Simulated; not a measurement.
# ScAg4 (I4/m): reference runs

Reference runs on ScAg4: the cell as given and a disturbed copy.

All numbers are computed with an electronic-structure code; they aren't measurements. Logs are shortened: lines on timing, memory, paths and dates and some standing lists are left out, and cuts for length are marked.

## 1. Starting point

Symmetry: I4/m, No. 87, tetragonal system. Conventional cell: a = 6.574 Å, b = 6.574 Å, c = 4.069 Å, α = 90.00°, β = 90.00°, γ = 90.00°. Ag (site symmetry m) is surrounded by 9 Ag at 2.91 to 2.94 Å and 3 Sc at 2.91 to 2.94 Å. Around Sc (site symmetry 4/m) lie 12 Ag at 2.91 to 2.94 Å.

## 2. Single point, PBE

input.yaml reads:

```yaml
crystal:
  lattice:
    - [-3.287, 3.287, 2.0343]
    - [3.287, -3.287, 2.0343]
    - [3.287, 3.287, -2.0343]
  atoms:
    - { symbol: Ag, position: [0.2, 0.4, 0.6] }
    - { symbol: Ag, position: [0.4, 0.8, 0.2] }
    - { symbol: Ag, position: [0.8, 0.6, 0.4] }
    - { symbol: Ag, position: [0.6, 0.2, 0.8] }
    - { symbol: Sc, position: [0.0, 0.0, 0.0] }
hamiltonian:
  xc: pbe
  pseudopotentials: { kind: paw }
kpoints:
  mp_grid: { grid: [8, 8, 8] }
scf:
  occupations: { method: fermi_dirac, width: 0.05 }
output:
  forces: true
  stress: true
  eigenvalues: true
```

Potentials or basis: built-in PAW.

Run with:

```sh
dft run input.yaml --threads 2 --pin off --max-ram 5120MiB --backend cpu --events-out ev --progress --plain --runs-dir out
```

Output:

```text
Warning: RAYON_NUM_THREADS=2 ignored (pool sized by the plan → 2); use --threads N
Engine: dft, aarch64-unknown-linux-gnu
Pseudopotentials: kind: paw
Pseudopotential: Ag, paw, valence charge 19, recommended cutoff 420 eV (normal), Ag.paw
Pseudopotential: Sc, paw, valence charge 11, recommended cutoff 420 eV (normal), Sc.paw
Functional definition: PBE
  parameter kappa = 0.804
  parameter beta = 0.06672455060314922
  exchange = pbe_x(kappa = kappa, mu = beta*pi^2/3)
  correlation = pbe_c(beta = beta)
Crystal: 5 atoms, lattice volume = 87.917 Å³
Basis set: ecut = 420 eV, 1735 PW (Γ), exchange–correlation on 72×72×72 points (8 copies of the dense FFT grid, shifted against one another)
Bands: 53, of which v1, the nominal top of the filled ones, is band 44 counted from 1 (43 counted from 0)
Symmetry: 8 space group operations
Space group: I4/m (ITA 87), of the structure as read, at distance tolerance 4.4e-5 Å
k-points: 78 of 512
Non-local potential: Ag, projectors of the file, l = 0: 3, l = 1: 2, l = 2: 2, l = 3: 1
Non-local potential: Sc, projectors of the file, l = 0: 3, l = 1: 2, l = 2: 3, l = 3: 1
PAW form: soft (Blöchl's): semilocal exchange-correlation on the pseudo side does not see the compensation charge
PAW one-centre angular grid: Ag, 590 points (default); XC on 64 Gauss nodes
PAW one-centre angular grid: Sc, 590 points (default); XC on 64 Gauss nodes
Initial density: superposition of atomic densities (neutral atoms: chi_scale 0, normalization atom), corrected by the library's trained network
Initial wavefunctions: pseudopotential atomic-orbital guess
Functional: x = pbe(κ = 0.804, μ = 0.2195149727645171), c = pbe(β = 0.06672455060314922)
SCF iter   1: F=—  HF=-32499.048356 eV  |F-HF|=—  |Δ(HF+E_count)|=         —  Δρ=1.43e-3  dr2=1.37e-3  ethr=1.77e-3  ⟨swp⟩=5.1  Hψ=12085  notcnv=0  defer=29
preconditioner: auto → Kerker (q_TF=auto, 2.724 Å⁻¹)  [metal: Δε(μ)=0.041 eV  Ē_g=10.767 eV  σ=0.050 eV  W_gap=0.20  n_scr=36 (ndim 8)  ℏωp=28.8 eV  f_vac=0.000  D(μ)=1.57/eV (n_scr^D=4)]
SCF iter   2: F=—  HF=-32499.049974 eV  |F-HF|=—  |Δ(HF+E_count)|=   1.62e-3  Δρ=7.98e-4  dr2=5.11e-4  ethr=1.57e-6  ⟨swp⟩=2.6  Hψ=6823  notcnv=0  defer=54
SCF iter   3: F=—  HF=-32499.050055 eV  |F-HF|=—  |Δ(HF+E_count)|=   8.13e-5  Δρ=1.50e-4  dr2=4.20e-5  ethr=5.88e-7  ⟨swp⟩=2.0  Hψ=5712  notcnv=0  defer=54
SCF iter   4: F=—  HF=-32499.050039 eV  |F-HF|=—  |Δ(HF+E_count)|=   1.60e-5  Δρ=4.64e-5  dr2=2.59e-6  ethr=4.83e-8  ⟨swp⟩=2.0  Hψ=5702  notcnv=0  defer=54
SCF iter   5: F=—  HF=-32499.050039 eV  |F-HF|=—  |Δ(HF+E_count)|=   1.77e-7  Δρ=1.82e-5  dr2=2.04e-7  ethr=2.97e-9  ⟨swp⟩=2.0  Hψ=5820  notcnv=0  defer=54
SCF iter   6: F=-32499.050039 eV  HF=-32499.050039 eV  |F-HF|=4.43e-8  |Δ(HF+E_count)|=   1.28e-9  Δρ=7.63e-6  dr2=6.04e-8  ethr=1.15e-10  ⟨swp⟩=8.0  Hψ=14620  notcnv=0
SCF 1 converged in 6 iterations: F = -32499.050039 eV  dr2 = 6.04e-8
SCF converged after 6 iterations
Free energy (F): -32499.050039 eV
Harris-Foulkes:  -32499.050039 eV  (|F-HF|=4.43e-8)
Internal energy: -32499.036965 eV  (E = F + TS)
E sigma→0 (E₀):  -32499.043502 eV
Entropy (-TS):   -0.013074 eV (-2.615 meV/atom)
Fermi energy:    16.436381 eV
--- Per-component energies (eV) ---
  E_band       = -1130.916207
  E_kinetic    = 2370.799090
  E_local      = -10057.053827  (includes V_loc(G=0)·N_el)
  E_nonlocal   = 396.526267
  E_hartree    = 4493.287503
  E_xc         = -847.092862
  E_vxc        = -1073.242000  (∫ρ·V_xc dr)
  E_paw        = -16558.562859  (= ΣΔE_a)
  E_vpaw       = -1754.499107  (= ΣTr[D̂ρ^β])
  E_aug_tail   = 0.001316  (compensation charges beyond the density's cutoff)
  E_ewald      = -12296.941592
  E_smearing   = -0.013074  (= −TS)
  E_closure    = -0.000000  (closes the sum)
  Σ components = -32499.050039   (vs F -32499.050039, Δ=0.00e0)
--- Forces (eV/Å), atoms counted from 1 ---
  atom   1  Ag     0.00752352    -0.01051193     0.00000000
  atom   2  Ag     0.01051193     0.00752352    -0.00000000
  atom   3  Ag    -0.00752352     0.01051193     0.00000000
  atom   4  Ag    -0.01051193    -0.00752352     0.00000000
  atom   5  Sc    -0.00000000    -0.00000000     0.00000000
  max |Σ_I F_I| component: 6.94e-18 eV/Å
--- Stress (GPa, compression-positive) ---
        3.724741       0.000000       0.000000
       -0.000000       3.724741       0.000000
        0.000000       0.000000       3.816257
  P = ⅓ Tr σ = 3.7552 GPa (37.552 kbar)
--- Band table (eV; the first three rows and the last of 78) ---
  k-point 0: bands = ["-75.9186", "-75.9040", "-75.9040", "-75.9040", "-39.4237", "-39.4180", "-39.4137", "-39.4137", "-39.3903", "-39.3903", "-39.3902", "-39.3502", "-39.3442", "-39.3267", "-39.2929", "-39.2929", "-33.5651", "-12.2139", "-12.2139", "-12.1575", "8.8351", "10.6272", "10.6272", "10.7753", "10.7856", "10.9742", "11.0594", "11.0594", "11.1176", "11.3784", "11.3784", "11.4302", "11.5005", "11.9049", "11.9049", "12.3142", "12.4220", "12.4393", "12.4393", "13.0059", "13.0803", "15.0809", "16.6653", "17.8496", "17.9934", "17.9934", "18.4017", "18.4017", "19.8180", "21.1435", "23.8003", "24.4374", "24.4374"]
  k-point 1: bands = ["-75.9182", "-75.9052", "-75.9039", "-75.9032", "-39.4263", "-39.4187", "-39.4140", "-39.4087", "-39.4001", "-39.3903", "-39.3794", "-39.3496", "-39.3436", "-39.3277", "-39.2959", "-39.2928", "-33.5650", "-12.2144", "-12.2137", "-12.1574", "8.9620", "10.4915", "10.6032", "10.6294", "10.7871", "10.9152", "11.0899", "11.1181", "11.2324", "11.2428", "11.3393", "11.4654", "11.8332", "11.8767", "11.9520", "12.2626", "12.3634", "12.4544", "12.5314", "12.9701", "13.0730", "14.9282", "16.4033", "17.7823", "17.9090", "18.0628", "18.1602", "18.5075", "20.1729", "21.5408", "23.4374", "23.8248", "24.0200"]
  k-point 2: bands = ["-75.9170", "-75.9069", "-75.9037", "-75.9029", "-39.4307", "-39.4204", "-39.4100", "-39.4079", "-39.4024", "-39.3904", "-39.3687", "-39.3484", "-39.3411", "-39.3305", "-39.3041", "-39.2925", "-33.5648", "-12.2157", "-12.2134", "-12.1572", "9.3249", "10.2753", "10.3844", "10.6060", "10.7691", "10.8143", "11.0458", "11.1593", "11.2336", "11.3067", "11.4679", "11.5206", "11.8147", "12.0622", "12.1644", "12.2089", "12.3631", "12.4614", "12.6155", "12.8846", "13.0596", "14.2653", "16.3427", "17.6579", "17.7017", "17.9654", "18.2421", "18.6520", "20.1599", "22.6547", "22.8940", "23.2744", "23.3488"]
  k-point 77: bands = ["-75.9091", "-75.9091", "-75.9091", "-75.9032", "-39.4387", "-39.4310", "-39.4078", "-39.4078", "-39.3874", "-39.3555", "-39.3555", "-39.3554", "-39.3504", "-39.3287", "-39.3287", "-39.3008", "-33.5639", "-12.2164", "-12.2164", "-12.1565", "10.0451", "10.1873", "10.4952", "10.5341", "10.5341", "10.5652", "11.0016", "11.0516", "11.0516", "11.1237", "11.7388", "11.7388", "12.0537", "12.4334", "12.4624", "12.6946", "12.6946", "12.7627", "13.0069", "13.0069", "13.1552", "14.1935", "14.1935", "14.3204", "18.2672", "18.3098", "18.3141", "18.4092", "18.4092", "18.9948", "24.0366", "26.3616", "26.3616"]
```

Wall time 5.7 s (2 threads of Arm Neoverse V2, shared host); peak memory 0.54 GiB.

What came out:

- Free energy: -32499.0500 eV
- Pressure: 3.8 GPa
- Largest force: 0.013 eV/Å
- Band gap on the k mesh: none (metal or under the smearing width)

Forces on the atoms (eV/Å):
```
Ag   0.008 -0.011  0.000
Ag   0.011  0.008  0.000
Ag  -0.008  0.011  0.000
Ag  -0.011 -0.008  0.000
Sc   0.000  0.000  0.000
```

Stress tensor (GPa, compression positive):
```
3.72 0.00 0.00
0.00 3.72 0.00
0.00 0.00 3.82
```

## 3. Single point, PBE (atoms moved at random, drawn with an rms of 0.05 Å)

input.yaml reads:

```yaml
crystal:
  lattice:
    - [-3.287, 3.287, 2.0343]
    - [3.287, -3.287, 2.0343]
    - [3.287, 3.287, -2.0343]
  atoms:
    - { symbol: Ag, position: [0.204005, 0.395709, 0.597994] }
    - { symbol: Ag, position: [0.405541, 0.798395, 0.197606] }
    - { symbol: Ag, position: [0.793179, 0.597999, 0.399862] }
    - { symbol: Ag, position: [0.594048, 0.18874, 0.80525] }
    - { symbol: Sc, position: [-0.006298, -0.00079, 0.019842] }
hamiltonian:
  xc: pbe
  pseudopotentials: { kind: paw }
kpoints:
  mp_grid: { grid: [8, 8, 8] }
scf:
  occupations: { method: fermi_dirac, width: 0.05 }
output:
  forces: true
  stress: true
  eigenvalues: true
```

Potentials or basis: built-in PAW.

Run with:

```sh
dft run input.yaml --threads 2 --pin off --max-ram 5120MiB --backend cpu --events-out ev --progress --plain --runs-dir out
```

Wall time 34 s (2 threads of Arm Neoverse V2, shared host); peak memory 0.97 GiB.

The run converged. Its results:

- Free energy: -32498.9812 eV
- Pressure: 4.2 GPa
- Largest force: 0.830 eV/Å
- Band gap on the k mesh: none (metal or under the smearing width)

Forces in eV/Å, atoms in the order of the input:
```
Ag   0.394  0.065 -0.161
Ag   0.378 -0.099 -0.278
Ag  -0.046  0.441 -0.043
Ag   0.003 -0.185  0.156
Sc  -0.730 -0.222  0.326
```

Stress tensor (GPa, compression positive):
```
 4.20  0.06 -0.22
 0.06  4.13  0.02
-0.22  0.02  4.23
```

Levels at points of the mesh, in eV from the Fermi level:
```tsv
k point	band 41	band 42	band 43	band 44	band 45	band 46	band 47	band 48
(0.00, 0.00, 0.00)	-3.32	-1.37	0.24	1.44	1.54	1.55	1.92	1.95
(0.00, 0.00, -0.50)	-3.40	-3.38	0.42	1.00	1.16	1.60	1.83	2.13
(0.00, -0.50, 0.00)	-3.22	-2.36	-0.93	-0.39	0.99	1.24	1.62	1.71
(0.00, -0.50, -0.50)	-3.22	-2.36	-0.95	-0.39	0.94	1.24	1.61	1.67
(-0.50, 0.00, 0.00)	-3.20	-2.36	-0.92	-0.38	0.99	1.26	1.64	1.72
(-0.50, 0.00, -0.50)	-3.23	-2.36	-0.86	-0.39	0.98	1.24	1.60	1.66
(-0.50, -0.50, 0.00)	-3.40	-3.40	0.42	0.99	1.18	1.58	1.82	2.12
(-0.50, -0.50, -0.50)	-3.25	-2.25	-2.22	-2.15	1.75	1.91	1.99	2.01
```
